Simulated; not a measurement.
**SiI3: ab initio molecular dynamics**

Aim: for SiI3, follow short trajectories in a supercell.

Program: an electronic-structure code. Level of theory: DFT PBE+D3(BJ), scalar-relativistic, plane waves, PAW. These are calculated values, not measurements.

### Step 1. The structure to begin with

The structure is trigonal, space group R-3 (No. 148). Conventional cell: a = 7.144 Å, b = 7.144 Å, c = 22.213 Å, α = 90.00°, β = 90.00°, γ = 120.00°. Si (site symmetry 3) has 1 Si at 2.33 Å and 3 I at 2.42 Å as nearest neighbours. I (site symmetry 1) is surrounded by 1 Si at 2.42 Å.

As a file:

```
CELL_PARAMETERS angstrom
-3.57180 -6.18654 0.00000
-3.57180 2.06218 7.40433
-7.14360 4.12436 -7.40433
ATOMIC_POSITIONS crystal
Si 0.50000 0.39496 0.55252
Si 0.00000 0.89496 0.05252
Si 0.50000 0.60504 0.44748
Si 0.00000 0.10504 0.94748
I 0.67674 0.82547 0.08282
I 0.17674 0.32547 0.58282
I 0.16607 0.66829 0.92563
I 0.66607 0.16829 0.42563
I 0.65718 0.49155 0.74889
I 0.15718 0.99155 0.24889
I 0.32325 0.17453 0.91719
I 0.82325 0.67453 0.41719
I 0.83393 0.33170 0.07437
I 0.33393 0.83170 0.57437
I 0.34282 0.50845 0.25111
I 0.84282 0.00845 0.75111
```

The cell is taken as given, not relaxed at this level.

### Step 2. The perfect supercell on the trajectory's mesh

Contents of input.yaml:

```yaml
crystal:
  lattice:
    - [-3.5718002004, -6.1865394216, 0.0]
    - [-3.5718002004, 2.0621798072, 7.40433]
    - [-7.1436004008, 4.1243596144, -7.40433]
  atoms:
    - { symbol: Si, position: [0.5, 0.39496, 0.55252] }
    - { symbol: Si, position: [0.0, 0.89496, 0.05252] }
    - { symbol: Si, position: [0.5, 0.60504, 0.44748] }
    - { symbol: Si, position: [0.0, 0.10504, 0.94748] }
    - { symbol: I, position: [0.676745, 0.825475, 0.082815] }
    - { symbol: I, position: [0.176745, 0.325475, 0.582815] }
    - { symbol: I, position: [0.166075, 0.668295, 0.925635] }
    - { symbol: I, position: [0.666075, 0.168295, 0.425635] }
    - { symbol: I, position: [0.65718, 0.49155, 0.74889] }
    - { symbol: I, position: [0.15718, 0.99155, 0.24889] }
    - { symbol: I, position: [0.323255, 0.174525, 0.917185] }
    - { symbol: I, position: [0.823255, 0.674525, 0.417185] }
    - { symbol: I, position: [0.833925, 0.331705, 0.074365] }
    - { symbol: I, position: [0.333925, 0.831705, 0.574365] }
    - { symbol: I, position: [0.34282, 0.50845, 0.25111] }
    - { symbol: I, position: [0.84282, 0.00845, 0.75111] }
  symmetry: { detect: false }
basis:
  ecutwfc: 420
kpoints:
  mp_grid: { grid: [2, 1, 1], shift: [0.5, 0.0, 0.0] }
hamiltonian:
  xc: pbe
  dispersion: d3bj
scf:
  occupations: { method: gaussian, width: 0.1 }
output:
  forces: true
  stress: true
  eigenvalues: true
```

Started as:

```sh
> dft run input.yaml --threads 4 --pin off --max-ram 5120MiB --backend cpu --events-out ev --progress --plain --runs-dir out
```

Standard output, shortened:

```text
Warning: RAYON_NUM_THREADS=4 ignored (pool sized by the plan → 4); use --threads N
[...]
Pseudopotentials: kind: paw
Pseudopotential: Si, paw, valence charge 4, recommended cutoff 420 eV (normal), Si.paw
Pseudopotential: I, paw, valence charge 17, recommended cutoff 420 eV (normal), I.paw
Functional definition: PBE
[...]
Crystal: 16 atoms, lattice volume = 654.456 Å³
Basis set: ecut = 420 eV, 12785 PW (Γ), exchange–correlation on 96×120×150 points (8 copies of the dense FFT grid, shifted against one another)
Bands: 132, of which v1, the nominal top of the filled ones, is band 110 counted from 1 (109 counted from 0)
Symmetry: 1 space group operations
k-points: 1 of 2 (time reversal used)
[...]
SCF iter   1: F=—  HF=-92707.449606 eV  |F-HF|=—  |Δ(HF+E_count)|=         —  Δρ=1.04e-3  dr2=1.09e-2  ethr=1.77e-3  ⟨swp⟩=10.0  Hψ=591  notcnv=0  defer=4
[...]
SCF iter   8: F=-92707.456591 eV  HF=-92707.456591 eV  |F-HF|=2.19e-8  |Δ(HF+E_count)|=   3.89e-8  Δρ=1.49e-6  dr2=3.49e-8  ethr=4.55e-11  ⟨swp⟩=11.0  Hψ=638  notcnv=0
[...]
SCF converged after 8 iterations
Free energy (F): -92707.456591 eV
[...]
E sigma→0 (E₀):  -92707.456591 eV
Fermi energy:    4.903450 eV
[...]
--- Forces (eV/Å), atoms counted from 1 ---
  atom   1  Si     0.05352822     0.00400904     0.08216237
  atom   2  Si     0.05353819     0.00400667     0.08216422
  atom   3  Si    -0.05352767    -0.00400999    -0.08216244
  atom   4  Si    -0.05353765    -0.00400614    -0.08216470
  atom   5  I      0.19599466     0.23574271    -0.13279774
  atom   6  I      0.19599202     0.23574164    -0.13279588
  atom   7  I      0.14227936    -0.06865805    -0.11587295
  atom   8  I      0.14227988    -0.06865876    -0.11587029
[...]
--- Stress (GPa, compression-positive) ---
        1.548369      -0.255551      -0.403793
       -0.255551       0.871612       0.133062
       -0.403793       0.133062       0.886553
  P = ⅓ Tr σ = 1.1022 GPa (11.022 kbar)
--- Band table (eV) ---
[...]
```

Run time: 2.7 s. Hardware: 4 threads of an x86-64 CPU, shared host; peak memory 0.84 GiB.

### Step 3. Dynamics at 1800 K

30 steps of 12 fs with a Langevin thermostat, velocities drawn for 1800 K, at 1.06 times the reference volume.

input.yaml: that of step 2 with these lines changed.

```diff
@@ -2,5 +2,5 @@
   lattice:
-    - [-3.5718002004, -6.1865394216, 0.0]
-    - [-3.5718002004, 2.0621798072, 7.40433]
-    - [-7.1436004008, 4.1243596144, -7.40433]
+    - [-3.6418532835, -6.3078749207, 0.0]
+    - [-3.6418532835, 2.1026249736, 7.5495498094]
+    - [-7.2837065669, 4.2052499471, -7.5495498094]
   atoms:
@@ -22,3 +22,2 @@
     - { symbol: I, position: [0.84282, 0.00845, 0.75111] }
-  symmetry: { detect: false }
 basis:
@@ -31,3 +30,5 @@
 scf:
-  occupations: { method: gaussian, width: 0.1 }
+  occupations: { method: fermi_dirac, width: 0.1551 }
+  lower_state_search: "off"
+  convergence: { dr2_threshold: 1.0e-07 }
 output:
@@ -35,2 +36,9 @@
   stress: true
-  eigenvalues: true
+md:
+  timestep: 12.0
+  n_steps: 30
+  ensemble: nvt_langevin
+  temperature: 1800.0
+  initial_velocities: maxwell_boltzmann
+  seed: 3802
+  friction: 0.005
```

Started as:

```sh
> dft run input.yaml --threads 4 --pin off --max-ram 5120MiB --backend cpu --events-out ev --progress --plain --runs-dir out
```

Standard output, shortened:

```text
Warning: md: disabling space-group detection — thermal motion breaks the input geometry's symmetry, so no spatial operation reduces the k-mesh or symmetrises the density; time reversal is kept, so that k and −k are solved as one point where they differ and the mesh holds both, and exact [...]
Warning: output.stress: scf.convergence.dr2_threshold = 1e-7 eV (the SCF's general default) is looser than the 1.6e-9 eV advised for a printed stress (1e-10 eV for each atom of the cell: 16). What an SCF threshold leaves in a stress goes as its square root, and in the free energy as the [...]
Warning: RAYON_NUM_THREADS=4 ignored (pool sized by the plan → 4); use --threads N
band count auto-derived: 137 (N_el = 220.0; filled up to band 110; 132 by the electrons, moments and atoms)
[...]
[... 4 set-up lines as earlier in the session ...]
[...]
Crystal: 16 atoms, lattice volume = 693.724 Å³
[...]
md step    29: t =   348.00 fs  T =  2246.6 K  F+E_penalty+E_count = -92704.95173075 eV  E_kin = 4.646236 eV  P_inst = 0.9368 GPa  (8 SCF iters, 5 dispersion substeps)
[...]
md step    30: t =   360.00 fs  T =  2269.5 K  F+E_penalty+E_count = -92704.94054386 eV  E_kin = 4.693590 eV  P_inst = 0.6346 GPa  (8 SCF iters, 5 dispersion substeps)
SCF converged after 8 iterations
Free energy (F): -92704.940544 eV
[...]
E sigma→0 (E₀):  -92704.925854 eV
Entropy (-TS):   -0.029380 eV (-1.836 meV/atom)
Fermi energy:    4.223536 eV
[...]
--- Forces (eV/Å), atoms counted from 1 ---
  atom   1  Si    -2.71437641    -1.66502790     0.25069156
  atom   2  Si     0.54655242    -0.57038943     0.52807267
  atom   3  Si    -1.38147796    -1.52605595    -0.17911453
  atom   4  Si    -0.23525591     1.95876488    -0.16590673
  atom   5  I     -0.42388793    -0.38496811     0.87281256
  atom   6  I      1.73377255     1.98487744    -1.08858563
  atom   7  I     -0.36958088     0.60976759     0.05508811
  atom   8  I      0.33455524     0.07484190     0.17442164
[...]
--- Stress (GPa, compression-positive) ---
        0.214739      -0.073427      -0.147798
       -0.073427      -0.158918      -0.248949
       -0.147797      -0.248949      -0.320118
  P = ⅓ Tr σ = -0.0881 GPa (-0.881 kbar)
--- MD trajectory: 30 steps, t = 0.0 → 360.0 fs ---
  final state: T = 2269.5 K   F+E_penalty+E_count = -92704.94054386 eV   E_kin = 4.693590 eV
```

It took 78 s on 4 threads of an x86-64 CPU, shared host; peak memory 0.97 GiB.

### Step 4. The trajectory in numbers

Step by step (energy changes from step 0; pressure with its kinetic part):

| time (fs) | T (K) | potential (meV/atom) | pressure (GPa) |
| --- | --- | --- | --- |
| 0.0 | 1688 | 0.0 | -0.1 |
| 12.0 | 1180 | 45.9 | 0.1 |
| 24.0 | 1012 | 73.4 | 0.4 |
| 36.0 | 1259 | 53.4 | 0.3 |
| 48.0 | 891 | 62.9 | 0.0 |
| 60.0 | 987 | 63.4 | -0.1 |
| 72.0 | 920 | 75.9 | 0.1 |
| 84.0 | 849 | 84.7 | 0.3 |
| 96.0 | 759 | 93.7 | 0.7 |
| 108.0 | 943 | 92.4 | 1.0 |
| 120.0 | 976 | 105.8 | 1.3 |
| 132.0 | 853 | 134.1 | 1.7 |
| 144.0 | 1341 | 100.7 | 1.6 |
| 156.0 | 1314 | 117.2 | 1.6 |
| 168.0 | 1477 | 132.9 | 1.9 |
| 180.0 | 1602 | 129.8 | 2.1 |
| 192.0 | 1862 | 108.3 | 2.2 |
| 204.0 | 1416 | 164.7 | 2.3 |
| 216.0 | 1166 | 181.7 | 1.8 |
| 228.0 | 1221 | 185.7 | 1.1 |
| 240.0 | 1020 | 192.9 | 0.5 |
| 252.0 | 1006 | 208.4 | 0.2 |
| 264.0 | 1069 | 231.1 | 0.3 |
| 276.0 | 1189 | 211.2 | -0.1 |
| 288.0 | 1641 | 175.7 | -0.2 |
| 300.0 | 1717 | 209.8 | 0.3 |
| 312.0 | 1643 | 205.2 | 0.7 |
| 324.0 | 1897 | 198.6 | 1.2 |
| 336.0 | 2318 | 178.4 | 1.4 |
| 348.0 | 2247 | 159.5 | 0.9 |
| 360.0 | 2270 | 160.2 | 0.6 |

Frames as positions (Å) and forces (eV/Å):

```xyz
16
Lattice="-3.642 -6.308 0.000 -3.642 2.103 7.550 -7.284 4.205 -7.550" Properties=species:S:1:pos:R:3:forces:R:3 pbc="T T T" time_fs=240.0 T_K=1020
Si   -7.377    0.341   -1.153    0.526    0.627   -0.201
Si   -3.608    2.199    6.368    0.667   -0.029   -1.198
Si   -7.169    0.155    1.248   -0.735    1.128   -0.271
Si   -7.244    3.786   -6.453   -1.173    0.875    0.917
I    -6.583   -2.226    4.605    0.686   -0.602    1.384
I    -5.805    2.352   -2.202   -1.490   -1.865    1.007
I    -9.686    4.177   -1.439   -0.271    0.774   -0.607
I    -7.022   -2.100   -1.592    0.995    0.902   -0.468
I    -9.692    0.777   -1.906    0.147   -0.389    0.120
I    -5.804    2.172    5.352   -0.797   -0.533    0.345
I    -8.987    1.962   -5.833    0.802    0.587   -0.406
I    -8.785   -1.582    1.695   -0.464   -0.522    0.294
I    -4.580   -4.488    2.092    0.303   -0.974   -0.126
I    -8.093    2.269    2.410    0.639   -1.622   -0.483
I    -4.922   -0.608    1.674    0.395    0.264    0.067
I    -8.669   -3.017   -5.563   -0.230    1.379   -0.375
16
Lattice="-3.642 -6.308 0.000 -3.642 2.103 7.550 -7.284 4.205 -7.550" Properties=species:S:1:pos:R:3:forces:R:3 pbc="T T T" time_fs=360.0 T_K=2270
Si   -7.162    0.369   -1.157   -2.714   -1.665    0.251
Si   -3.593    2.375    5.969    0.547   -0.570    0.528
Si   -6.936    0.189    1.205   -1.381   -1.526   -0.179
Si   -7.296    3.842   -6.676   -0.235    1.959   -0.166
I    -5.962   -2.226    4.573   -0.424   -0.385    0.873
I    -5.946    1.928   -2.260    1.734    1.985   -1.089
I    -9.820    4.356   -2.127   -0.370    0.610    0.055
I    -6.738   -1.842   -2.164    0.335    0.075    0.174
I    -9.546    0.797   -2.221    0.710   -0.288    0.789
I    -6.000    2.605    5.552    0.324    0.036    0.205
I    -8.747    1.835   -6.547    0.436    0.095    0.235
I    -8.895   -1.596    1.780    1.057    0.495   -0.457
I    -4.590   -4.625    2.311   -0.328   -0.968   -0.994
I    -7.897    1.908    2.621    0.153    0.272   -0.383
I    -4.757   -0.993    1.146   -0.168    0.680    0.459
I    -8.784   -2.169   -5.492    0.327   -0.803   -0.301
```

Pair distribution functions g(r) over the second half, up to half the cell's height:

| r (Å) | I-Si | Si-Si | I-I |
| --- | --- | --- | --- |
| 2.05 | 0.0 | 0.0 | 0.0 |
| 2.15 | 0.2 | 0.0 | 0.0 |
| 2.25 | 1.3 | 4.3 | 0.0 |
| 2.35 | 5.1 | 6.2 | 0.0 |
| 2.45 | 5.3 | 4.3 | 0.0 |
| 2.55 | 5.2 | 5.3 | 0.0 |
| 2.65 | 3.3 | 3.1 | 0.0 |
| 2.75 | 1.4 | 0.0 | 0.0 |
| 2.85 | 0.4 | 0.0 | 0.0 |
| 2.95 | 0.0 | 0.0 | 0.0 |
| 3.05 | 0.0 | 0.0 | 0.1 |
| 3.15 | 0.0 | 0.0 | 0.1 |
| 3.25 | 0.1 | 0.0 | 0.3 |
| 3.35 | 0.3 | 0.0 | 0.4 |
| 3.45 | 0.2 | 0.0 | 0.4 |
| 3.55 | 0.3 | 0.0 | 1.4 |

### Step 5. A check of the last frame with more k-points

Contents of input.yaml:

```yaml
crystal:
  lattice:
    - [-3.6418532835, -6.3078749207, 0.0]
    - [-3.6418532835, 2.1026249736, 7.5495498094]
    - [-7.2837065669, 4.2052499471, -7.5495498094]
  atoms:
    - { symbol: Si, position: [0.4478099646, 0.4041638569, 0.557371855] }
    - { symbol: Si, position: [0.9642846557, 0.8678518058, 0.077160341] }
    - { symbol: Si, position: [0.4536722718, 0.5899770944, 0.4303794782] }
    - { symbol: Si, position: [0.0440072392, 0.0635323617, 0.947860633] }
    - { symbol: I, position: [0.673916884, 0.7248605212, 0.1191600326] }
    - { symbol: I, position: [0.1789949301, 0.2850340895, 0.584347964] }
    - { symbol: I, position: [0.156256337, 0.6589231192, 0.9406881414] }
    - { symbol: I, position: [0.6815260198, 0.1984332401, 0.4850931683] }
    - { symbol: I, position: [0.5605355822, 0.4907800184, 0.7849541778] }
    - { symbol: I, position: [0.1020977513, 0.0053617595, 0.2700084496] }
    - { symbol: I, position: [0.3822448738, 0.0950435385, 0.9622686542] }
    - { symbol: I, position: [0.8003938248, 0.7045749615, 0.4687469855] }
    - { symbol: I, position: [0.8649321979, 0.3358484471, 0.0297322798] }
    - { symbol: I, position: [0.3152200721, 0.8491761783, 0.5020135224] }
    - { symbol: I, position: [0.4445801112, 0.3883977245, 0.236622621] }
    - { symbol: I, position: [0.8609295036, 0.0320715292, 0.7595064412] }
basis:
  ecutwfc: 420
kpoints:
  mp_grid: { grid: [4, 4, 2] }
hamiltonian:
  xc: pbe
  dispersion: d3bj
scf:
  occupations: { method: fermi_dirac, width: 0.1551 }
output:
  forces: true
  stress: true
  eigenvalues: true
  populations: true
```

Started as:

```sh
> dft run input.yaml --threads 4 --pin off --max-ram 5120MiB --backend cpu --events-out ev --progress --plain --runs-dir out
```

Standard output:

```text
Warning: RAYON_NUM_THREADS=4 ignored (pool sized by the plan → 4); use --threads N
band count auto-derived: 137 (N_el = 220.0; filled up to band 110; 132 by the electrons, moments and atoms)
Engine: dft, x86_64-unknown-linux-gnu
[... 4 set-up lines as earlier in the session ...]
  parameter kappa = 0.804
  parameter beta = 0.06672455060314922
  exchange = pbe_x(kappa = kappa, mu = beta*pi^2/3)
  correlation = pbe_c(beta = beta)
Crystal: 16 atoms, lattice volume = 693.724 Å³
Basis set: ecut = 420 eV, 13599 PW (Γ), exchange–correlation on 100×120×160 points (8 copies of the dense FFT grid, shifted against one another)
Bands: 137, of which v1, the nominal top of the filled ones, is band 110 counted from 1 (109 counted from 0)
[... 1 set-up line as earlier in the session ...]
Space group: P1 (ITA 1), of the structure as read, at distance tolerance 8.9e-5 Å
k-points: 20 of 32 (time reversal used)
Non-local potential: Si, projectors of the file, l = 0: 2, l = 1: 2, l = 2: 2
Non-local potential: I, projectors of the file, l = 0: 2, l = 1: 2, l = 2: 2, l = 3: 2
PAW form: soft (Blöchl's): semilocal exchange-correlation on the pseudo side does not see the compensation charge
PAW one-centre angular grid: Si, 110 points (default); XC on 64 Gauss nodes
PAW one-centre angular grid: I, 590 points (default); XC on 64 Gauss nodes
Initial density: superposition of atomic densities (neutral atoms: chi_scale 0, normalization atom), corrected by the library's trained network
Initial wavefunctions: pseudopotential atomic-orbital guess
Functional: x = pbe(κ = 0.804, μ = 0.2195149727645171), c = pbe(β = 0.06672455060314922)
SCF iter   1: F=—  HF=-92704.959841 eV  |F-HF|=—  |Δ(HF+E_count)|=         —  Δρ=1.59e-3  dr2=4.90e-2  ethr=1.77e-3  ⟨swp⟩=8.9  Hψ=12331  notcnv=0  defer=66
preconditioner: auto → Resta (q_TF=auto, 2.253 Å⁻¹)  ε∞=3.1  [insulator: Δε(μ)=1.423 eV  Ē_g=9.726 eV  σ=0.155 eV  W_gap=0.98  n_scr=130 (ndim 8)  ℏωp=14.1 eV  f_vac=0.191  D(μ)=0.20/eV (n_scr^D=0)  ε∞_Penn≈3.1]
SCF iter   2: F=—  HF=-92704.965884 eV  |F-HF|=—  |Δ(HF+E_count)|=   6.04e-3  Δρ=8.95e-4  dr2=1.36e-2  ethr=2.23e-5  ⟨swp⟩=2.0  Hψ=4960  notcnv=0  defer=67
SCF iter   3: F=—  HF=-92704.964202 eV  |F-HF|=—  |Δ(HF+E_count)|=   1.68e-3  Δρ=4.79e-4  dr2=2.52e-3  ethr=6.20e-6  ⟨swp⟩=2.1  Hψ=2944  notcnv=0  defer=67
SCF iter   4: F=—  HF=-92704.964781 eV  |F-HF|=—  |Δ(HF+E_count)|=   5.79e-4  Δρ=1.50e-4  dr2=4.61e-4  ethr=1.15e-6  ⟨swp⟩=2.1  Hψ=3833  notcnv=0  defer=67
SCF iter   5: F=—  HF=-92704.964758 eV  |F-HF|=—  |Δ(HF+E_count)|=   2.34e-5  Δρ=5.02e-5  dr2=5.05e-5  ethr=2.09e-7  ⟨swp⟩=2.2  Hψ=3652  notcnv=0  defer=67
SCF iter   6: F=—  HF=-92704.964396 eV  |F-HF|=—  |Δ(HF+E_count)|=   3.61e-4  Δρ=1.31e-5  dr2=2.75e-6  ethr=2.30e-8  ⟨swp⟩=2.5  Hψ=4396  notcnv=0  defer=67
SCF iter   7: F=—  HF=-92704.964397 eV  |F-HF|=—  |Δ(HF+E_count)|=   8.76e-7  Δρ=4.05e-6  dr2=2.20e-7  ethr=1.25e-9  ⟨swp⟩=2.0  Hψ=4406  notcnv=0  defer=67
SCF iter   8: F=-92704.964398 eV  HF=-92704.964398 eV  |F-HF|=4.18e-9  |Δ(HF+E_count)|=   2.24e-7  Δρ=1.68e-6  dr2=4.09e-8  ethr=4.55e-11  ⟨swp⟩=16.6  Hψ=14151  notcnv=0
SCF 1 converged in 8 iterations: F = -92704.964398 eV  dr2 = 4.09e-8
```

Run time: 46 s. Hardware: 4 threads of an x86-64 CPU, shared host.

It was stopped at the time limit.

### Step 6. Outcome

```
                                                 quantity                 value
               mean temperature, second half (1800 K run)  1580 K, spread 437 K
                  mean pressure, second half (1800 K run)               1.0 GPa
mean potential energy above the perfect cell (1800 K run)          178 meV/atom
       mean square move, first to last frame (1800 K run)    I 0.51, Si 0.16 Å²
```

Over the second half of the 1800 K run the temperature averages 1580 K, with a standard deviation of 437 K. Among the stored frames no atom gets farther than 1.2 Å from its first place (drift of the whole removed), against a shortest distance of 2.38 Å, so some atoms may be leaving their sites. The time step is far too long for these atoms, so these means are no properties of the system. Runs this short are not equilibrated, so the means are rough. These runs have no spin-orbit coupling; with I it would split and shift bands.
